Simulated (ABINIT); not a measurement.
AlPt:

```xyz
2
Lattice="3.0915 0.0000 0.0000 0.0000 3.0915 0.0000 0.0000 0.0000 3.0915" Properties=species:S:1:pos:R:3 pbc="T T T"
Pt    1.5458    1.5458    1.5458
Al    0.0000    0.0000    0.0000
```

Measurements of this composition are mostly on another form, of space group No. 198.

Base run:

| Item | Value |
| --- | --- |
| Program | ABINIT 10.8.3 (patched build) |
| Functional | revPBE |
| Potentials or basis | JTH PAW PBE v2.0 |
| Cutoff | 517 eV |
| k mesh | 9 × 9 × 9 |
| Occupations | fermi-dirac, width 0.05 eV |
| Spin | no spin polarisation |

Its results: band gap on the k mesh none (metal or under the smearing width); pressure 1.4 GPa.

**Question.** After a change of settings the same cell gave: band gap on the k mesh none (metal or under the smearing width); pressure 6.8 GPa. Which change was it?
A. functional from revPBE to BLYP
B. functional from revPBE to PW91
C. functional from revPBE to r2SCAN
D. functional from revPBE to PBEsol

**Answer.** A.

Caveats: the PAW data sets were made with another functional, which shifts forces and pressure a little.

Runs at the PBE level aren't shown here.

Time and hardware: 10 timed runs behind this (inputs of 2 atoms) needed 7.7 to 27 s of wall time each (median 12 s), on one thread of Intel Xeon 6975P-C (Granite Rapids). Among them: revPBE single point, 9.7 s; PBEsol single point, 13 s; PW91 single point, 13 s; r2SCAN single point, 27 s. This isn't a like-for-like benchmark. The hosts were shared, so the times are rough.
